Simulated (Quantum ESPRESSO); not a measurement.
# PbS (Galena) (Fm-3m) in Quantum ESPRESSO: settings compared, part 3 of 4

Quantum ESPRESSO 7.5.

### 5 Phonons, PBEsol

pw.in

```
&CONTROL
  calculation = 'scf'
  prefix = 'pwscf'
  outdir = './tmp'
  pseudo_dir = './pseudo'
  tprnfor = .true.
  tstress = .true.
  disk_io = 'low'
/
&SYSTEM
  ibrav = 0
  nat = 2
  ntyp = 2
  ecutwfc = 45
  ecutrho = 360
  nbnd = 16
  occupations = 'smearing'
  smearing = 'fd'
  degauss = 0.00367493
/
&ELECTRONS
  conv_thr = 4d-10
  electron_maxstep = 120
  mixing_beta = 0.5
/
ATOMIC_SPECIES
Pb   207.2000 pb_pbesol_v1.uspp.F.UPF
S     32.0600 s_pbesol_v1.4.uspp.F.UPF
CELL_PARAMETERS angstrom
   0.0000000000    2.9657500000    2.9657500000
   2.9657500000    0.0000000000    2.9657500000
   2.9657500000    2.9657500000    0.0000000000
ATOMIC_POSITIONS crystal
Pb     0.0000000000    0.0000000000    0.0000000000
S      0.5000000000    0.5000000000    0.5000000000
K_POINTS automatic
8 8 8 1 1 1
```

relax.in

```
&CONTROL
  calculation = 'vc-relax'
  prefix = 'pwscf'
  outdir = './tmp'
  pseudo_dir = './pseudo'
  tprnfor = .true.
  tstress = .true.
  disk_io = 'low'
  nstep = 40
  forc_conv_thr = 0.0001
  etot_conv_thr = 1d-06
/
&SYSTEM
  ibrav = 0
  nat = 2
  ntyp = 2
  ecutwfc = 45
  ecutrho = 360
  nbnd = 16
  occupations = 'smearing'
  smearing = 'fd'
  degauss = 0.00367493
/
&ELECTRONS
  conv_thr = 4d-10
  electron_maxstep = 120
  mixing_beta = 0.5
/
&IONS
  ion_dynamics = 'bfgs'
/
&CELL
  cell_dynamics = 'bfgs'
  press = 0
  press_conv_thr = 0.2
/
ATOMIC_SPECIES
Pb   207.2000 pb_pbesol_v1.uspp.F.UPF
S     32.0600 s_pbesol_v1.4.uspp.F.UPF
CELL_PARAMETERS angstrom
   0.0000000000    2.9657500000    2.9657500000
   2.9657500000    0.0000000000    2.9657500000
   2.9657500000    2.9657500000    0.0000000000
ATOMIC_POSITIONS crystal
Pb     0.0000000000    0.0000000000    0.0000000000
S      0.5000000000    0.5000000000    0.5000000000
K_POINTS automatic
8 8 8 1 1 1
```

scf2.in

```
&CONTROL
  calculation = 'scf'
  prefix = 'pwscf'
  outdir = './tmp'
  pseudo_dir = './pseudo'
  tprnfor = .true.
  tstress = .true.
  disk_io = 'low'
/
&SYSTEM
  ibrav = 0
  nat = 2
  ntyp = 2
  ecutwfc = 45
  ecutrho = 360
  nbnd = 16
  occupations = 'fixed'
/
&ELECTRONS
  conv_thr = 1d-13
  electron_maxstep = 120
  mixing_beta = 0.5
  startingpot = 'file'
  startingwfc = 'file'
/
ATOMIC_SPECIES
Pb   207.2000 pb_pbesol_v1.uspp.F.UPF
S     32.0600 s_pbesol_v1.4.uspp.F.UPF
CELL_PARAMETERS angstrom
   0.0000000000    2.9482831641    2.9482831641
   2.9482831641    0.0000000000    2.9482831641
   2.9482831641    2.9482831641    0.0000000000
ATOMIC_POSITIONS crystal
Pb     0.0000000000    0.0000000000    0.0000000000
S      0.5000000000    0.5000000000    0.5000000000
K_POINTS automatic
8 8 8 1 1 1
```

ph.in

```
phonons of PbS
&INPUTPH
  prefix = 'pwscf'
  outdir = './tmp'
  tr2_ph = 1d-16
  fildyn = 'dyn'
  niter_ph = 60
  alpha_mix(1) = 0.7
  epsil = .true.
/
0.0000000000 0.0000000000 0.0000000000
```

dynmat.in

```
&INPUT
  fildyn = 'dyn'
  asr = 'crystal'
  lperm = .true.
  filout = 'dynmat.disp'
  fileig = 'dynmat.eig'
/
```

dynmat_lo.in

```
&INPUT
  fildyn = 'dyn'
  asr = 'crystal'
  filout = 'dynmat_lo.disp'
  fileig = 'dynmat_lo.eig'
  q(1) = 0
  q(2) = 0
  q(3) = 1
/
```

Potentials or basis: GBRV 1.5 PBEsol.

On the command line:

```sh
$ OMP_NUM_THREADS=1 pw.x -in pw.in > pw.out
$ OMP_NUM_THREADS=1 pw.x -in relax.in > relax.out
$ OMP_NUM_THREADS=1 pw.x -in scf2.in > scf2.out
$ OMP_NUM_THREADS=1 ph.x -in ph.in > ph.out
$ OMP_NUM_THREADS=1 dynmat.x -in dynmat.in > dynmat.out
$ OMP_NUM_THREADS=1 dynmat.x -in dynmat_lo.in > dynmat_lo.out
```

pw.out:

```text
This program is part of the open-source Quantum ESPRESSO suite
     for quantum simulation of materials; please cite
[... 9 lines left out ...]
     --------------------
     sticks:   dense  smooth     PW     G-vecs:    dense   smooth      PW
     Sum        1555     769    253                40677    14331    2637

     Using Slab Decomposition

     bravais-lattice index     =            0
     lattice parameter (alat)  =       7.9259  a.u.
     unit-cell volume          =     352.0710 (a.u.)^3
     number of atoms/cell      =            2
     number of atomic types    =            2
     number of electrons       =        20.00
     number of Kohn-Sham states=           16
     kinetic-energy cutoff     =      45.0000  Ry
     charge density cutoff     =     360.0000  Ry
     scf convergence threshold =      4.0E-10
     mixing beta               =       0.5000
     number of iterations used =            8  plain     mixing
[... 265 lines left out ...]

    -8.2662  -8.2652  -8.2652  -8.2527  -8.2527  -5.0715   2.3094   6.3364
     6.3364   6.4191  13.2285  13.4084  13.4084  15.1030  15.2165  15.2165
[... 293 lines left out ...]
    -8.2985  -8.2788  -8.2588  -8.2250  -8.2181  -3.7602  -0.2636   5.7613
     6.5129   7.6902   9.5099  10.7329  11.6059  16.5853  16.6884  18.0300

     the Fermi energy is     8.6244 ev

!    total energy              =    -187.97987588 Ry
     estimated scf accuracy    <          4.9E-11 Ry
     smearing contrib. (-TS)   =      -0.00000046 Ry
     internal energy E=F+TS    =    -187.97987542 Ry

     The total energy is F=E-TS. E is the sum of the following terms:
     one-electron contribution =     -36.81284580 Ry
     hartree contribution      =      31.44863535 Ry
     xc contribution           =     -71.38602093 Ry
     ewald contribution        =    -111.22964404 Ry

     convergence has been achieved in   9 iterations

     negative rho (up, down):  1.472E-02 0.000E+00

     Forces acting on atoms (cartesian axes, Ry/au):

     atom    1 type  1   force =    -0.00000000   -0.00000000    0.00000000
     atom    2 type  2   force =    -0.00000000   -0.00000000    0.00000000

     Total force =     0.000000     Total SCF correction =     0.000000

     Computing stress (Cartesian axis) and pressure

     negative rho (up, down):  1.472E-02 0.000E+00
          total   stress  (Ry/bohr**3)                   (kbar)     P=      -10.29
  -0.00006996  -0.00000000  -0.00000000          -10.29       -0.00       -0.00
  -0.00000000  -0.00006996  -0.00000000           -0.00      -10.29       -0.00
  -0.00000000  -0.00000000  -0.00006996           -0.00       -0.00      -10.29

=------------------------------------------------------------------------------=
   JOB DONE.
=------------------------------------------------------------------------------=
```

scf2.out:

```text
This program is part of the open-source Quantum ESPRESSO suite
     for quantum simulation of materials; please cite
[... 9 lines left out ...]
     --------------------
     sticks:   dense  smooth     PW     G-vecs:    dense   smooth      PW
     Sum        1531     769    241                39957    14163    2445
[... 505 lines left out ...]
   0.00000003  -0.00000000  -0.00000000            0.00       -0.00       -0.00
  -0.00000000   0.00000003  -0.00000000           -0.00        0.00       -0.00
  -0.00000000  -0.00000000   0.00000003           -0.00       -0.00        0.00

=------------------------------------------------------------------------------=
   JOB DONE.
=------------------------------------------------------------------------------=
```

Wall time 19 min (1 thread of Arm Neoverse V1, shared host); peak memory 0.2 GiB.

What came out:

- Free energy: -2557.5991 eV
- Relaxed volume: 25.63 Å³/atom
- Relaxed cell: a = 4.170 Å, b = 4.170 Å, c = 4.170 Å, α = 60.00°, β = 60.00°, γ = 60.00°
- Space group after relaxing (to 0.05 Å): Fm-3m (No. 225)
- Pressure after relaxing: 0.0 GPa
- Electronic dielectric tensor (diagonal): 18.10
- Born charges (mean of the diagonal): Pb +4.53; S -4.52 e
- Highest phonon frequency at Γ, LO-TO splitting left out: 71 cm⁻¹
- Static dielectric tensor (diagonal): 156.77

Step by step:
| step | energy change (eV) | largest force (eV/Å) | pressure (GPa) | volume (Å³) |
| --- | --- | --- | --- | --- |
| 1 | 0.0000 | 0.0000 | -1.03 | 52.17 |
| 2 | -0.0015 | 0.0000 | -0.73 | 51.90 |
| 3 | -0.0028 | 0.0000 | -0.27 | 51.49 |
| 4 | -0.0030 | 0.0000 | 0.00 | 51.25 |
| 5 | -0.0030 | 0.0000 | 0.00 | 51.26 |

Final structure:
```
CELL_PARAMETERS angstrom
0.00000 2.94828 2.94828
2.94828 0.00000 2.94828
2.94828 2.94828 0.00000
ATOMIC_POSITIONS crystal
Pb 0.00000 0.00000 0.00000
S 0.50000 0.50000 0.50000
```

Phonon frequencies in cm⁻¹ (negative: imaginary):
| q point | frequencies |
| --- | --- |
| (0.000, 0.000, 0.000) | -9 -9 -9 71 71 71 |

Electronic dielectric tensor:
```
18.10  0.00  0.00
 0.00 18.10  0.00
 0.00  0.00 18.10
```

Born effective charge tensors (e):
atom 1, Pb
```
4.53 0.00 0.00
0.00 4.53 0.00
0.00 0.00 4.53
```
atom 2, S
```
-4.52  0.00  0.00
 0.00 -4.52  0.00
 0.00  0.00 -4.52
```

Optical modes at Γ, degenerate ones joined, polar ones without the macroscopic field:
```csv
cm⁻¹,components,symmetry,active in,"IR intensity, summed ((D/Å)²/amu)"
71,3,T1u,IR,51.06
```

Zone-centre frequencies without and with the macroscopic field along z (cm⁻¹):
|  | optical modes in rising order |
| --- | --- |
| without | 71 71 71 |
| with the field | 71 71 210 |

Static dielectric tensor, electrons and zone-centre modes:
```
156.77   0.00   0.00
  0.00 156.77   0.00
  0.00   0.00 156.77
```

(Part 3 of 4 ends here.)
